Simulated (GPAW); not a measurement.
# SiRu (Pm-3m) in GPAW: further runs

Runs on SiRu. Level: PBE. Tasks: single point.

Program: GPAW 26.7.0. These are calculated values, not measurements. Logs are shortened: lines on timing, memory, paths and dates and some standing lists are left out, and cuts for length are marked. The log counts tension as positive stress, the text compression.

## 1. The crystal as given

Symmetry: Pm-3m, No. 221, cubic system. Conventional cell: a = 2.916 Å, b = 2.916 Å, c = 2.916 Å, α = 90.00°, β = 90.00°, γ = 90.00°. Ru (site symmetry m-3m) is surrounded by 8 Si at 2.53 Å. Si (site symmetry m-3m) is surrounded by 8 Ru at 2.53 Å.

The cell comes from a database or a generator and needn't be the stable form of this composition.

## 2. Single point, PBE

File run.py:

```python
from ase.dft.bandgap import bandgap
from ase.io import read, write
from ase.units import GPa
from gpaw import GPAW, PW

atoms = read('SiRu.cif')

calc = GPAW(mode=PW(600),
            xc='PBE',
            kpts={'size': (7, 7, 7), 'gamma': True},
            occupations={'name': 'fermi-dirac', 'width': 0.05},
            nbands=20,
            convergence={'density': 1e-05, 'energy': 1e-05},
            maxiter=80,
            txt='gpaw.txt')
atoms.calc = calc
energy = atoms.get_potential_energy()
forces = atoms.get_forces()
stress = atoms.get_stress()
calc.write('gs.gpw')
write('result.traj', atoms)
print(f'Energy: {energy:.6f} eV')
print('Forces (eV/A):')
print(forces.round(4))
print('Stress (GPa):', (stress / GPa).round(3))
print('Fermi level:', round(calc.get_fermi_level(), 4), 'eV')
print(f'Gap: {bandgap(calc)[0]:.4f} eV, direct: {bandgap(calc, direct=True)[0]:.4f} eV')
```

File SiRu.cif:

```cif
data_SiRu
_cell_length_a 2.91612407
_cell_length_b 2.91612407
_cell_length_c 2.91612407
_cell_angle_alpha 90.00000000
_cell_angle_beta 90.00000000
_cell_angle_gamma 90.00000000
_space_group_name_H-M_alt 'P1'
_space_group_name_Hall 'P 1'
_space_group_IT_number 1
loop_
_space_group_symop_operation_xyz
'x,y,z'
loop_
_atom_site_label
_atom_site_type_symbol
_atom_site_symmetry_multiplicity
_atom_site_Wyckoff_symbol
_atom_site_fract_x
_atom_site_fract_y
_atom_site_fract_z
_atom_site_occupancy
Ru1 Ru 1 a 0.0000000000 0.0000000000 0.0000000000 1
Si1 Si 1 a 0.5000000000 0.5000000000 0.5000000000 1
```

Potentials or basis: GPAW PAW data sets (gpaw-data 1.2.1), pw.

Run with:

```bash
> OMP_NUM_THREADS=1 python run.py
```

gpaw.txt:

```text
__  _  _
 | _ |_)|_||  |
 |__||  | ||/\| - 26.7.0

Input parameters:
  mode=PW(ecut=600.0),
  convergence={'density': 1e-05, 'energy': 1e-05},
  kpts=MonkhorstPack(size=(7, 7, 7), gamma=True),
  maxiter=80,
  nbands=20,
  occupations=Occupations(name='fermi-dirac', width=0.05),
  xc=XC(name='PBE')

Diagonalizing LCAO Hamiltonian
Converting LCAO to pw mode
   .------.
  /|      |
 * |      |
 | | Si   |
 | .------.
 |/      /
 Ru-----*

Atoms  # Å, Bohr magnetons
|   | symbol |        x |        y |        z |    initial magnetic moments |
|---|--------|----------|----------|----------|-----------------------------|
| 0 |     Ru | 0.000000 | 0.000000 | 0.000000 | ( 0.0000,  0.0000,  0.0000) |
| 1 |     Si | 1.458062 | 1.458062 | 1.458062 | ( 0.0000,  0.0000,  0.0000) |

Unit cell  # Å
| periodic |        x |        y |        z |  lengths |    angles |
|----------|----------|----------|----------|----------|-----------|
|      yes | 2.916124 | 0.000000 | 0.000000 | 2.916124 | 90.000000 |
|      yes | 0.000000 | 2.916124 | 0.000000 | 2.916124 | 90.000000 |
|      yes | 0.000000 | 0.000000 | 2.916124 | 2.916124 | 90.000000 |

Number of symmetries: 48
Symmetry operations  # r_c * U_cc + t_c -> r_c
|    | kind |            matrix            |
|----|------|------------------------------|
|  0 |  E   |  1, 0, 0,  0, 1, 0,  0, 0, 1 |
|  1 |  σ   |  1, 0, 0,  0, 1, 0,  0, 0,-1 |
|  2 |  σ   |  1, 0, 0,  0, 0, 1,  0, 1, 0 |
|  3 |  C4  |  1, 0, 0,  0, 0, 1,  0,-1, 0 |
|  4 |  C4  |  1, 0, 0,  0, 0,-1,  0, 1, 0 |
|  5 |  σ   |  1, 0, 0,  0, 0,-1,  0,-1, 0 |
|  6 |  σ   |  1, 0, 0,  0,-1, 0,  0, 0, 1 |
|  7 |  C2  |  1, 0, 0,  0,-1, 0,  0, 0,-1 |
|  8 |  σ   |  0, 1, 0,  1, 0, 0,  0, 0, 1 |
|  9 |  C2  |  0, 1, 0,  1, 0, 0,  0, 0,-1 |
| 10 |  C3  |  0, 1, 0,  0, 0, 1,  1, 0, 0 |
| 11 |  S6  |  0, 1, 0,  0, 0, 1, -1, 0, 0 |
| 12 |  S6  |  0, 1, 0,  0, 0,-1,  1, 0, 0 |
| 13 |  C3  |  0, 1, 0,  0, 0,-1, -1, 0, 0 |
| 14 |  C4  |  0, 1, 0, -1, 0, 0,  0, 0, 1 |
| 15 |  S4  |  0, 1, 0, -1, 0, 0,  0, 0,-1 |
| 16 |  C3  |  0, 0, 1,  1, 0, 0,  0, 1, 0 |
| 17 |  S6  |  0, 0, 1,  1, 0, 0,  0,-1, 0 |
| 18 |  σ   |  0, 0, 1,  0, 1, 0,  1, 0, 0 |
| 19 |  C4  |  0, 0, 1,  0, 1, 0, -1, 0, 0 |
| 20 |  C2  |  0, 0, 1,  0,-1, 0,  1, 0, 0 |
| 21 |  S4  |  0, 0, 1,  0,-1, 0, -1, 0, 0 |
| 22 |  S6  |  0, 0, 1, -1, 0, 0,  0, 1, 0 |
| 23 |  C3  |  0, 0, 1, -1, 0, 0,  0,-1, 0 |
| 24 |  S6  |  0, 0,-1,  1, 0, 0,  0, 1, 0 |
| 25 |  C3  |  0, 0,-1,  1, 0, 0,  0,-1, 0 |
| 26 |  C4  |  0, 0,-1,  0, 1, 0,  1, 0, 0 |
| 27 |  σ   |  0, 0,-1,  0, 1, 0, -1, 0, 0 |
| 28 |  S4  |  0, 0,-1,  0,-1, 0,  1, 0, 0 |
| 29 |  C2  |  0, 0,-1,  0,-1, 0, -1, 0, 0 |
| 30 |  C3  |  0, 0,-1, -1, 0, 0,  0, 1, 0 |
| 31 |  S6  |  0, 0,-1, -1, 0, 0,  0,-1, 0 |
| 32 |  C4  |  0,-1, 0,  1, 0, 0,  0, 0, 1 |
| 33 |  S4  |  0,-1, 0,  1, 0, 0,  0, 0,-1 |
| 34 |  S6  |  0,-1, 0,  0, 0, 1,  1, 0, 0 |
| 35 |  C3  |  0,-1, 0,  0, 0, 1, -1, 0, 0 |
| 36 |  C3  |  0,-1, 0,  0, 0,-1,  1, 0, 0 |
| 37 |  S6  |  0,-1, 0,  0, 0,-1, -1, 0, 0 |
| 38 |  σ   |  0,-1, 0, -1, 0, 0,  0, 0, 1 |
| 39 |  C2  |  0,-1, 0, -1, 0, 0,  0, 0,-1 |
| 40 |  σ   | -1, 0, 0,  0, 1, 0,  0, 0, 1 |
| 41 |  C2  | -1, 0, 0,  0, 1, 0,  0, 0,-1 |
| 42 |  C2  | -1, 0, 0,  0, 0, 1,  0, 1, 0 |
| 43 |  S4  | -1, 0, 0,  0, 0, 1,  0,-1, 0 |
| 44 |  S4  | -1, 0, 0,  0, 0,-1,  0, 1, 0 |
| 45 |  C2  | -1, 0, 0,  0, 0,-1,  0,-1, 0 |
| 46 |  C2  | -1, 0, 0,  0,-1, 0,  0, 0, 1 |
| 47 |  i   | -1, 0, 0,  0,-1, 0,  0, 0,-1 |

BZ-sampling:
[... 65 lines left out ...]
    |   5p |  0.000 |      -0.913 |    1.286 |
    |   4d |  7.000 |      -5.203 |    1.254 |
    |    d |        |      22.008 |    1.254 |

    Using partial waves for Ru as LCAO basis

  Si:
    name:    Silicon
    Z:       14.0
    valence: 4
    core:    10
    charge:  0.0  # [|e|]
    compensation charges:
      type: gauss
      rc: 0.33  # [Å]
      lmax: 2
    cutoffs:
      filter: 1.86  # [Å]
      core: 2.06  # [Å]
    projectors
    | kind |    occ | energy [eV] | rcut [Å] |
    |------|--------|-------------|----------|
    |   3s |  2.000 |     -10.812 |    1.058 |
    |   3p |  2.000 |      -4.081 |    1.058 |
    |    s |        |      16.399 |    1.058 |
    |    p |        |      23.130 |    1.058 |
    |    d |        |       0.000 |    1.058 |

    Using partial waves for Si as LCAO basis

Reference energy: -131131.469233  # eV

eigensolver:
  PPCG
  Converge bands: occupied
  niter=2

density mixing:
  MSR1-Mixer
  Pratt-step length: 0.05
  Maximum mixing coefficient: 0.75
  Old densities: 10
  SVD Regularization: 0.005
  Good broyden scale: 1.0
  Trust region scale: 1.0
  Backstep threshold: 4.0
  History deletion threshold: 6.0
  Fourier metric: weight=20.0, sigma=0.015

occupation numbers:
  Fermi-Dirac:
    width: 0.0500  # eV

poisson solver:
  ecut: 4800.0  # eV

xc functional:
  name: PBE with 2 nearest neighbor stencil

convergence criteria:
- Maximum integral of absolute [dens]ity change: 1e-05 electrons / valence electron
- Maximum [total energy] change in last 3 cyles: 1e-05 eV / valence electron
- Maximum integral of absolute [eigenst]ate change: 4e-08 eV^2 / valence electron
maximum number of iterations: 80

SCF iterations
|iter     | |      energy | eigst |  dens |
|---------|-|-------------|-------|-------|
|iter:   1| |  -16.863948 | +0.50 |       |
|iter:   2| |  -16.575037 | -2.49 | -1.05 |
|iter:   3| |  -16.023638 | -1.81 | -1.12 |
|iter:   4| |  -16.015289 | -3.32 | -1.69 |
|iter:   5| |  -16.014418 | -3.48 | -1.91 |
|iter:   6| |  -16.014665 | -4.80 | -2.71 |
|iter:   7| |  -16.014689 | -5.69 | -3.31 |
|iter:   8| |  -16.014692c| -7.93c| -4.12 |
|iter:   9| |  -16.014693c| -7.50c| -4.61 |
|iter:  10| |  -16.014693c| -8.56c| -5.95c|

Converged in 10 steps
Energy contributions relative to reference atoms: (reference = -131131.469233)

Energy contributions:
  Kinetic:           7.937693
  Coulomb:          -7.906138
  Zero:             -0.248823
  External:          0.000000
  Xc:              -15.793461
  Entropy:          -0.007927
  Spinorbit:         0.000000
  ----------------------------
  Free energy:     -16.018656
  Extrapolated:    -16.014693

dipole moment: (-10.124996, -10.124996, -10.124996)  # |e|*Ang

Fermi level: 13.207
Eigenvalues  # (at kpt = [0.000, 0.000, 0.000])
| band index |      eig [eV] | occ [0-2] |
|------------|---------------|-----------|
|          0 |       -59.575 |     2.000 |
|        ... |               |           |
|          2 |       -29.541 |     2.000 |
|          3 |       -29.541 |     2.000 |
|          4 |         0.172 |     2.000 |
|          5 |         8.218 |     2.000 |
|          6 |         8.218 |     2.000 |
|          7 |        12.435 |     2.000 |
[... 8 lines left out ...]
|         16 |        32.734 |     0.000 |
|         17 |        32.757 |     0.000 |
|        ... |               |           |
|         19 |        32.757 |     0.000 |

No gap
No difference between direct/indirect transitions

Forces  # eV/Ang
|        x |        y |        z |
|----------|----------|----------|
| -0.00000 | -0.00000 | -0.00000 |  # Ru   0
| -0.00000 | -0.00000 | -0.00000 |  # Si   1

Stress tensor  # eV/Ang^3
|         x |         y |         z |
|-----------|-----------|-----------|
| -0.049331 |  0.000000 |  0.000000 |
|  0.000000 | -0.049331 |  0.000000 |
|  0.000000 |  0.000000 | -0.049331 |

# Writing to gs.gpw (mode='')
```

Wall time 13 s (1 thread of AMD EPYC 7R43 (Zen 3), shared host); peak memory 0.14 GiB.

What came out:

```yaml
Free_energy: -16.0187 eV
Pressure: 7.9 GPa
Band_gap_on_the_k_mesh: none (metal or under the smearing width)
```

## 3. Single point, PBE

run.py: that of step 2 with these lines changed.

```diff
@@ -1,3 +1,4 @@
 from ase.dft.bandgap import bandgap
-from ase.io import read, write
+from ase.io import write
+from ase.spacegroup import crystal
 from ase.units import GPa
@@ -5,7 +6,14 @@
 
-atoms = read('SiRu.cif')
+# Ru 1a
+# Si 1b
+atoms = crystal(['Ru', 'Si'],
+                basis=[[0.0, 0.0, 0.0],
+                       [0.5, 0.5, 0.5]],
+                spacegroup=221, setting=1,  # Pm-3m
+                cellpar=[2.91612407, 2.91612407, 2.91612407, 90.0, 90.0, 90.0],
+                primitive_cell=True)
 
-calc = GPAW(mode=PW(600),
+calc = GPAW(mode=PW(700),
             xc='PBE',
-            kpts={'size': (7, 7, 7), 'gamma': True},
+            kpts={'size': (9, 9, 9), 'gamma': True},
             occupations={'name': 'fermi-dirac', 'width': 0.05},
@@ -13,3 +21,3 @@
             convergence={'density': 1e-05, 'energy': 1e-05},
-            maxiter=80,
+            maxiter=50,
             txt='gpaw.txt')
```

Potentials or basis: GPAW PAW data sets (gpaw-data 1.2.1), pw.

Run with:

```bash
> OMP_NUM_THREADS=1 python run.py
```

Wall time 20 s (1 thread of AMD EPYC 7R43 (Zen 3), shared host); peak memory 0.15 GiB.

It converged, with:

```yaml
Free_energy: -16.0533 eV
Pressure: 7.0 GPa
Band_gap_on_the_k_mesh: none (metal or under the smearing width)
```

Levels at points of the mesh, in eV from the Fermi level:
```
           k point  band 7  band 8  band 9  band 10  band 11  band 12  band 13  band 14
(0.00, 0.00, 0.00)   -5.18   -0.96   -0.96    -0.96     2.60     2.60     2.60     9.32
```

## 4. Single point, PBE

File run.py:

```python
from ase.dft.bandgap import bandgap
from ase.io import read, write
from ase.units import GPa
from gpaw import GPAW, PW

atoms = read('POSCAR')

calc = GPAW(mode=PW(600),
            xc='PBE',
            kpts={'size': (4, 4, 4), 'gamma': True},
            occupations={'name': 'fermi-dirac', 'width': 0.05},
            nbands=20,
            convergence={'density': 1e-05, 'energy': 1e-05},
            maxiter=80,
            txt='gpaw.txt')
atoms.calc = calc
energy = atoms.get_potential_energy()
forces = atoms.get_forces()
stress = atoms.get_stress()
calc.write('gs.gpw')
write('result.traj', atoms)
print(f'Energy: {energy:.6f} eV')
print('Forces (eV/A):')
print(forces.round(4))
print('Stress (GPa):', (stress / GPa).round(3))
print('Fermi level:', round(calc.get_fermi_level(), 4), 'eV')
print(f'Gap: {bandgap(calc)[0]:.4f} eV, direct: {bandgap(calc, direct=True)[0]:.4f} eV')
```

File POSCAR:

```
SiRu
1.0
    2.9161240700      0.0000000000      0.0000000000
    0.0000000000      2.9161240700      0.0000000000
    0.0000000000      0.0000000000      2.9161240700
Ru Si
1 1
Direct
    0.0000000000      0.0000000000      0.0000000000
    0.5000000000      0.5000000000      0.5000000000
```

Run with:

```bash
> OMP_NUM_THREADS=1 python run.py
```

Run time: 9.3 s. Hardware: 1 thread of AMD EPYC 7R43 (Zen 3), shared host; peak memory 0.14 GiB.

The run converged, but some of its settings lie outside the range that counts as converged, so its numbers aren't taken as properties of the crystal.

Results:

```yaml
Free_energy: -15.8722 eV
Pressure: 9.6 GPa
Band_gap_on_the_k_mesh: none (metal or under the smearing width)
```

Caveat: the k mesh is coarse (spacing up to 0.54 Å⁻¹), so the values aren't converged.

## 5. The reference run

An earlier run on the cell as given: functional PBEsol; potentials or basis PAW data sets generated in the run's folder for this functional; cutoff 600 eV; basis pw; k mesh 9 × 9 × 9; occupations fermi-dirac, width 0.05 eV; no spin polarisation.

- Pressure: -0.2 GPa
- Band gap on the k mesh: none (metal or under the smearing width)

## 6. Overview

| level | potentials or basis | k mesh | cutoff (eV) | maxiter | other keys | gap on the mesh (eV) | pressure (GPa) |
| --- | --- | --- | --- | --- | --- | --- | --- |
| PBE | GPAW PAW data sets (gpaw-data 1.2.1), pw | 7 × 7 × 7 | 600 | 80 | several, not listed | none | 7.9 |
| PBE | GPAW PAW data sets (gpaw-data 1.2.1), pw | 9 × 9 × 9 | 700 | 50 | several, not listed | none | 7.0 |
| PBEsol | PAW data sets generated in the run's folder for this functional, pw | 9 × 9 × 9 | 600 | 150 | - | none | -0.2 |

Alike in all rows: task single point; no spin polarisation; cell as given; smearing fermi-dirac 0.05 eV.

Absolute energies hang on the potentials; compare differences alone.
